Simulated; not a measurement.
Energy ranking of LaPt2 structures

These are results of DFT PBE, scalar-relativistic, plane waves, PAW, not measurements. All cells share a 420 eV cutoff and Γ-centred k meshes spaced at most about 0.3 Å⁻¹ (about 0.25 or finer for metals, 2π included). No spin polarisation.

Energies over the elements count from the elements' standard structures at the same level, with no fitted energy shifts.

Temperature and zero-point effects are left out. The comparison covers the computed candidates alone. These runs have no spin–orbit coupling, which can matter for Pt.

Invented guesses and database cells were relaxed alike, and ends that match in structure were merged. ΔE counts from the first row. Coordination counts all near atoms (those within 1.25 times the shortest distance at each site; a plus sign parts nearer from farther groups; a slash parts the counts of unlike sites). The ends were matched against large subsets of the Crystallography Open Database and the Materials Project, so a missing match doesn't prove that a structure is unreported.

```tsv
#	reached from	type and space group	atoms	Å³/atom	coordination	ΔE (meV/atom)	gap on mesh (eV)	in databases
1	a cell as deposited in COD	cubic Laves (C15), Fd-3m (No. 227)	6	20.2	La 16, Pt 6+6	0	0.00	COD
2	ZrSe2 type (P-3m1), changed on relaxing	AlB2, P6/mmm (No. 191)	3	23.3	La 12+2, Pt 3	89	0.00	no match
3	random cell	Cu2Sb, P4/nmm (No. 129)	6	22.0	La 9, Pt 9/12	163	0.00	no match
```

The lowest: Space group Fd-3m (No. 227), cubic, a = 7.862 Å. Around La lie 12 Pt at 3.26 Å and 4 La at 3.40 Å; Pt has 6 Pt at 2.78 Å and 6 La at 3.26 Å. Its energy over the elements is −1.07 eV/atom. It is a structure that the Crystallography Open Database (COD) lists.

```yaml
crystal:
  lattice:
    - [0.00000, 3.93082, 3.93082]
    - [3.93082, 0.00000, 3.93082]
    - [3.93082, 3.93082, 0.00000]
  atoms:
    - { symbol: La, position: [0.00000, 0.00000, 0.00000] }
    - { symbol: La, position: [0.25000, 0.25000, 0.25000] }
    - { symbol: Pt, position: [0.62500, 0.62500, 0.62500] }
    - { symbol: Pt, position: [0.12500, 0.62500, 0.62500] }
    - { symbol: Pt, position: [0.62500, 0.62500, 0.12500] }
    - { symbol: Pt, position: [0.62500, 0.12500, 0.62500] }
```

The second: Space group P6/mmm (No. 191), hexagonal, a = 4.511 Å, c = 3.961 Å. La has 12 Pt at 3.27 Å, 2 La at 3.96 Å and 6 La at 4.51 Å; Pt is surrounded by 3 Pt at 2.60 Å and 6 La at 3.27 Å. Counting all near atoms, the first has La 16, Pt 6+6 and the second has La 12+2, Pt 3. Cells relaxed within their symmetry can be saddle points. Some types were kept out of the candidates beforehand, so the set may lack a known form.
